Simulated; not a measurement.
# Be2B (Fm-3m): equation of state

Aim: energy against volume of Be2B in PBE, for its equilibrium volume and stiffness.

Program: an electronic-structure code. These are calculated values, not measurements. Logs are shortened: lines on timing, memory, paths and dates and some standing lists are left out, and cuts for length are marked.

### Step 1. The structure

The structure is cubic, space group Fm-3m (No. 225). The conventional cell has a = 4.670 Å, b = 4.670 Å, c = 4.670 Å, α = 90.00°, β = 90.00°, γ = 90.00°. Around B (site symmetry m-3m) lie 8 Be at 2.02 Å. Be (site symmetry -43m) is surrounded by 4 B at 2.02 Å.

### Step 2. Single point, PBE, 7.98 Å³/atom (volume scaled by 0.94)

File input.yaml:

```yaml
crystal:
  lattice:
    - [0.0, 2.2873335639, 2.2873335639]
    - [2.2873335639, 0.0, 2.2873335639]
    - [2.2873335639, 2.2873335639, 0.0]
  atoms:
    - { symbol: B, position: [0.0, 0.0, 0.0] }
    - { symbol: Be, position: [0.75, 0.75, 0.75] }
    - { symbol: Be, position: [0.25, 0.25, 0.25] }
hamiltonian:
  xc: pbe
  pseudopotentials: { kind: paw }
kpoints:
  mp_grid: { grid: [10, 10, 10] }
scf:
  occupations: { method: fermi_dirac, width: 0.05 }
output:
  forces: true
  stress: true
  eigenvalues: true
  write_density: true
  write_potential: true
  elf: true
  volumetric_format: npy
```

Potentials or basis: built-in PAW.

Launch:

```
dft run input.yaml --threads 2 --pin off --max-ram 5120MiB --backend cpu --events-out ev --progress --plain --runs-dir out
```

Log:

```text
Warning: RAYON_NUM_THREADS=2 ignored (pool sized by the plan → 2); use --threads N
Engine: dft, aarch64-unknown-linux-gnu
Pseudopotentials: kind: paw
Pseudopotential: B, paw, valence charge 3, recommended cutoff 420 eV (normal), B.paw
Pseudopotential: Be, paw, valence charge 2, recommended cutoff 420 eV (normal), Be.paw
Functional definition: PBE
  parameter kappa = 0.804
  parameter beta = 0.06672455060314922
  exchange = pbe_x(kappa = kappa, mu = beta*pi^2/3)
  correlation = pbe_c(beta = beta)
Crystal: 3 atoms, lattice volume = 23.934 Å³
Basis set: ecut = 420 eV, 459 PW (Γ), exchange–correlation on 48×48×48 points (8 copies of the dense FFT grid, shifted against one another)
Bands: 8, of which v1, the nominal top of the filled ones, is band 4 counted from 1 (3 counted from 0)
Symmetry: 48 space group operations
Space group: Fm-3m (ITA 225), of the structure as read, at distance tolerance 2.9e-5 Å
k-points: 47 of 1000
Non-local potential: B, projectors of the file, l = 0: 2, l = 1: 2, l = 2: 1
Non-local potential: Be, projectors of the file, l = 0: 2, l = 1: 2, l = 2: 1
PAW form: soft (Blöchl's): semilocal exchange-correlation on the pseudo side does not see the compensation charge
PAW one-centre angular grid: B, 110 points (default); XC on 64 Gauss nodes
PAW one-centre angular grid: Be, 110 points (default); XC on 64 Gauss nodes
Initial density: superposition of atomic densities (neutral atoms: chi_scale 0, normalization atom), corrected by the library's trained network
Initial wavefunctions: pseudopotential atomic-orbital guess
Functional: x = pbe(κ = 0.804, μ = 0.2195149727645171), c = pbe(β = 0.06672455060314922)
SCF iter   1: F=—  HF=-341.317917 eV  |F-HF|=—  |Δ(HF+E_count)|=         —  Δρ=2.43e-3  dr2=1.88e-3  ethr=1.77e-3  ⟨swp⟩=5.3  Hψ=2900  notcnv=0
preconditioner: auto → none  [insulator: Δε(μ)=0.117 eV  Ē_g=11.924 eV  σ=0.050 eV  W_gap=0.51  n_scr=0 (ndim 8)  ℏωp=20.1 eV  f_vac=0.000  D(μ)=0.80/eV (n_scr^D=8)  ε∞_Penn≈3.8]
SCF iter   2: F=—  HF=-341.317398 eV  |F-HF|=—  |Δ(HF+E_count)|=   5.18e-4  Δρ=4.15e-4  dr2=3.04e-5  ethr=2.69e-5  ⟨swp⟩=1.3  Hψ=785  notcnv=0
SCF iter   3: F=—  HF=-341.317394 eV  |F-HF|=—  |Δ(HF+E_count)|=   4.21e-6  Δρ=1.65e-4  dr2=3.59e-6  ethr=4.35e-7  ⟨swp⟩=1.6  Hψ=430  notcnv=0
iter 4 did not close the SCF: its close was put off for the readings that it lacked (scf_convergence_deferred on its scf_iter line)
SCF iter   4: F=-341.317394 eV  HF=-341.317394 eV  |F-HF|=5.92e-9  |Δ(HF+E_count)|=   5.77e-8  Δρ=7.24e-6  dr2=4.94e-9  ethr=5.13e-8  ⟨swp⟩=2.0  Hψ=519  notcnv=0
iter 5 did not close the SCF: its close was put off for the readings that it lacked (scf_convergence_deferred on its scf_iter line)
SCF iter   5: F=-341.317394 eV  HF=-341.317394 eV  |F-HF|=1.18e-11  |Δ(HF+E_count)|=   6.66e-9  Δρ=5.88e-7  dr2=7.73e-11  ethr=7.06e-11  ⟨swp⟩=2.1  Hψ=520  notcnv=0
SCF iter   6: F=-341.317394 eV  HF=-341.317394 eV  |F-HF|=1.76e-12  |Δ(HF+E_count)|=  3.76e-11  Δρ=7.77e-8  dr2=8.01e-13  ethr=1.10e-12  ⟨swp⟩=4.0  Hψ=1499  notcnv=0
SCF 1 converged in 6 iterations: F = -341.317394 eV  dr2 = 8.01e-13
SCF converged after 6 iterations
Free energy (F): -341.317394 eV
Harris-Foulkes:  -341.317394 eV  (|F-HF|=1.76e-12)
Internal energy: -341.310679 eV  (E = F + TS)
E sigma→0 (E₀):  -341.314036 eV
Entropy (-TS):   -0.006716 eV (-2.239 meV/atom)
Fermi energy:    6.809126 eV
--- Per-component energies (eV) ---
  E_band       = 17.274934
  E_kinetic    = 89.466743
  E_local      = -23.675777  (includes V_loc(G=0)·N_el)
  E_nonlocal   = 21.083125
  E_hartree    = 7.622275
  E_xc         = -71.302458
  E_vxc        = -79.249046  (∫ρ·V_xc dr)
  E_paw        = -197.823277  (= ΣΔE_a)
  E_vpaw       = -5.594657  (= ΣTr[D̂ρ^β])
  E_aug_tail   = -0.000003  (compensation charges beyond the density's cutoff)
  E_ewald      = -166.681307
  E_smearing   = -0.006716  (= −TS)
  E_closure    = 0.000000  (closes the sum)
  Σ components = -341.317394   (vs F -341.317394, Δ=0.00e0)
--- Forces (eV/Å), atoms counted from 1 ---
  atom   1  B     -0.00000000    -0.00000000    -0.00000000
  atom   2  Be    -0.00000000    -0.00000000    -0.00000000
  atom   3  Be     0.00000000    -0.00000000     0.00000000
  max |Σ_I F_I| component: 2.08e-17 eV/Å
--- Stress (GPa, compression-positive) ---
       -0.560981       0.000000       0.000000
        0.000000      -0.560981       0.000000
        0.000000       0.000000      -0.560981
  P = ⅓ Tr σ = -0.5610 GPa (-5.610 kbar)
--- Band table (eV; the first three rows and the last of 47) ---
  k-point 0: bands = ["-4.4921", "9.6310", "9.6310", "9.6310", "11.3342", "11.3342", "11.3342", "17.6739"]
  k-point 1: bands = ["-4.3345", "7.9577", "9.1095", "9.1095", "11.9661", "11.9661", "12.6747", "17.5799"]
  k-point 2: bands = ["-3.8632", "5.6286", "8.3779", "8.3779", "12.7379", "12.7379", "14.0645", "17.5351"]
  k-point 46: bands = ["0.2152", "2.6399", "2.8998", "3.3183", "13.6916", "14.7579", "17.3392", "17.6220"]
```

rho_z.tsv:

```text
# z_ang	rho[e/angstrom^3]
# format = dft-planar-average/11
# lattice	0.000000000	2.287333564	2.287333564
# lattice	2.287333564	0.000000000	2.287333564
# lattice	2.287333564	2.287333564	0.000000000
# sites	3
# site	5	0.000000000	0.000000000	0.000000000
# site	4	3.431000346	3.431000346	3.431000346
# site	4	1.143666782	1.143666782	1.143666782
0.000000	3.901559e-1
0.134782	3.880862e-1
0.269565	3.805880e-1
0.404347	3.653619e-1
0.539130	3.420249e-1
0.673912	3.133435e-1
[... 16 lines left out ...]
2.965213	3.805880e-1
3.099996	3.880862e-1
```

v_z.tsv:

```text
# z_ang	v_es[eV]	v_tot[eV]
# format = dft-planar-average/11
# xc	pbe
# density_cutoff_ev	1680
# datasets	B=:simpson_from_first_knot:soft	Be=:simpson_from_first_knot:soft
# lattice	0.000000000	2.287333564	2.287333564
# lattice	2.287333564	0.000000000	2.287333564
# lattice	2.287333564	2.287333564	0.000000000
# sites	3
# site	5	0.000000000	0.000000000	0.000000000
# site	4	3.431000346	3.431000346	3.431000346
# site	4	1.143666782	1.143666782	1.143666782
0.000000	-2.729639e0	-1.469497e1
0.134782	-2.731303e0	-1.463607e1
0.269565	-2.573171e0	-1.435781e1
0.404347	-2.083409e0	-1.375991e1
0.539130	-1.314201e0	-1.286432e1
0.673912	-3.937168e-1	-1.173877e1
[... 16 lines left out ...]
2.965213	-2.573171e0	-1.435781e1
3.099996	-2.731303e0	-1.463607e1
```

Run time: 0.5 s. Hardware: 2 threads of Arm Neoverse V2, shared host; peak memory 0.27 GiB.

Results:

- Free energy: -341.3174 eV
- Pressure: -0.6 GPa
- Band gap on the k mesh: none (metal or under the smearing width)

### Step 3. Single point, PBE, 8.15 Å³/atom (volume scaled by 0.96)

Edit input.yaml of step 2 so:

```diff
@@ -2,5 +2,5 @@
   lattice:
-    - [0.0, 2.2873335639, 2.2873335639]
-    - [2.2873335639, 0.0, 2.2873335639]
-    - [2.2873335639, 2.2873335639, 0.0]
+    - [0.0, 2.3034420774, 2.3034420774]
+    - [2.3034420774, 0.0, 2.3034420774]
+    - [2.3034420774, 2.3034420774, 0.0]
   atoms:
@@ -20,5 +20 @@
   eigenvalues: true
-  write_density: true
-  write_potential: true
-  elf: true
-  volumetric_format: npy
```

Potentials or basis: built-in PAW.

Launch:

```
dft run input.yaml --threads 2 --pin off --max-ram 5120MiB --backend cpu --events-out ev --progress --plain --runs-dir out
```

It took 0.41 s on 2 threads of Arm Neoverse V2, shared host; peak memory 0.26 GiB.

The run converged. Its results:

| Item | Value |
| --- | --- |
| Free energy | -341.3109 eV |
| Pressure | -3.5 GPa |
| Band gap on the k mesh | none (metal or under the smearing width) |

### Step 4. Single point, PBE, 8.32 Å³/atom (volume scaled by 0.98)

Edit input.yaml of step 3 so:

```diff
@@ -2,5 +2,5 @@
   lattice:
-    - [0.0, 2.3034420774, 2.3034420774]
-    - [2.3034420774, 0.0, 2.3034420774]
-    - [2.3034420774, 2.3034420774, 0.0]
+    - [0.0, 2.3193283869, 2.3193283869]
+    - [2.3193283869, 0.0, 2.3193283869]
+    - [2.3193283869, 2.3193283869, 0.0]
   atoms:
@@ -20 +20,5 @@
   eigenvalues: true
+  write_density: true
+  write_potential: true
+  elf: true
+  volumetric_format: npy
```

Launch:

```
dft run input.yaml --threads 2 --pin off --max-ram 5120MiB --backend cpu --events-out ev --progress --plain --runs-dir out
```

Wall time 0.51 s (2 threads of Arm Neoverse V2, shared host); peak memory 0.27 GiB.

Results (log left out):

| Item | Value |
| --- | --- |
| Free energy | -341.2956 eV |
| Pressure | -6.1 GPa |
| Band gap on the k mesh | none (metal or under the smearing width) |

### Step 5. Single point, PBE, 8.49 Å³/atom

Edit input.yaml of step 4 so:

```diff
@@ -2,5 +2,5 @@
   lattice:
-    - [0.0, 2.3193283869, 2.3193283869]
-    - [2.3193283869, 0.0, 2.3193283869]
-    - [2.3193283869, 2.3193283869, 0.0]
+    - [0.0, 2.335, 2.335]
+    - [2.335, 0.0, 2.335]
+    - [2.335, 2.335, 0.0]
   atoms:
```

Launch:

```
dft run input.yaml --threads 2 --pin off --max-ram 5120MiB --backend cpu --events-out ev --progress --plain --runs-dir out
```

Run time: 0.5 s. Hardware: 2 threads of Arm Neoverse V2, shared host; peak memory 0.27 GiB.

The run converged. Its results:

* Free energy: -341.2721 eV
* Pressure: -8.6 GPa
* Band gap on the k mesh: none (metal or under the smearing width)

### Step 6. Single point, PBE, 8.66 Å³/atom (volume scaled by 1.02)

Edit input.yaml of step 5 so:

```diff
@@ -2,5 +2,5 @@
   lattice:
-    - [0.0, 2.335, 2.335]
-    - [2.335, 0.0, 2.335]
-    - [2.335, 2.335, 0.0]
+    - [0.0, 2.3504640268, 2.3504640268]
+    - [2.3504640268, 0.0, 2.3504640268]
+    - [2.3504640268, 2.3504640268, 0.0]
   atoms:
```

Potentials or basis: built-in PAW.

Launch:

```
dft run input.yaml --threads 2 --pin off --max-ram 5120MiB --backend cpu --events-out ev --progress --plain --runs-dir out
```

Run time: 0.52 s. Hardware: 2 threads of Arm Neoverse V2, shared host; peak memory 0.27 GiB.

It converged, with:

```
Free energy            : -341.2413 eV
Pressure               : -10.8 GPa
Band gap on the k mesh : none (metal or under the smearing width)
```

### Step 7. Single point, PBE, 8.83 Å³/atom (volume scaled by 1.04)

Edit input.yaml of step 6 so:

```diff
@@ -2,5 +2,5 @@
   lattice:
-    - [0.0, 2.3504640268, 2.3504640268]
-    - [2.3504640268, 0.0, 2.3504640268]
-    - [2.3504640268, 2.3504640268, 0.0]
+    - [0.0, 2.3657272079, 2.3657272079]
+    - [2.3657272079, 0.0, 2.3657272079]
+    - [2.3657272079, 2.3657272079, 0.0]
   atoms:
```

Launch:

```
dft run input.yaml --threads 2 --pin off --max-ram 5120MiB --backend cpu --events-out ev --progress --plain --runs-dir out
```

Wall time 0.5 s (2 threads of Arm Neoverse V2, shared host); peak memory 0.27 GiB.

It converged, with:

* Free energy: -341.2038 eV
* Pressure: -12.8 GPa
* Band gap on the k mesh: none (metal or under the smearing width)

### Step 8. Single point, PBE, 9.00 Å³/atom (volume scaled by 1.06)

Edit input.yaml of step 7 so:

```diff
@@ -2,5 +2,5 @@
   lattice:
-    - [0.0, 2.3657272079, 2.3657272079]
-    - [2.3657272079, 0.0, 2.3657272079]
-    - [2.3657272079, 2.3657272079, 0.0]
+    - [0.0, 2.3807959404, 2.3807959404]
+    - [2.3807959404, 0.0, 2.3807959404]
+    - [2.3807959404, 2.3807959404, 0.0]
   atoms:
@@ -20,5 +20 @@
   eigenvalues: true
-  write_density: true
-  write_potential: true
-  elf: true
-  volumetric_format: npy
```

Launch:

```
dft run input.yaml --threads 2 --pin off --max-ram 5120MiB --backend cpu --events-out ev --progress --plain --runs-dir out
```

It took 0.43 s on 2 threads of Arm Neoverse V2, shared host; peak memory 0.27 GiB.

The run converged. Its results:

```
Free energy            : -341.1603 eV
Pressure               : -14.6 GPa
Band gap on the k mesh : none (metal or under the smearing width)
```

### Step 9. Equation of state, PBE

Potentials or basis: built-in PAW.

No new run: the results of the series are fitted here.

What came out:

- Equilibrium volume: 7.95 Å³/atom (rough: see the caveat)
- Bulk modulus: 146 GPa (rough)

Energy against volume, from the lowest point:
| volume (Å³/atom) | energy (meV/atom) |
| --- | --- |
| 7.978 | 0.00 |
| 8.148 | 2.16 |
| 8.318 | 7.28 |
| 8.487 | 15.09 |
| 8.657 | 25.35 |
| 8.827 | 37.85 |
| 8.997 | 52.38 |

Caveat: the minimum lies near or beyond the end of the volumes run.
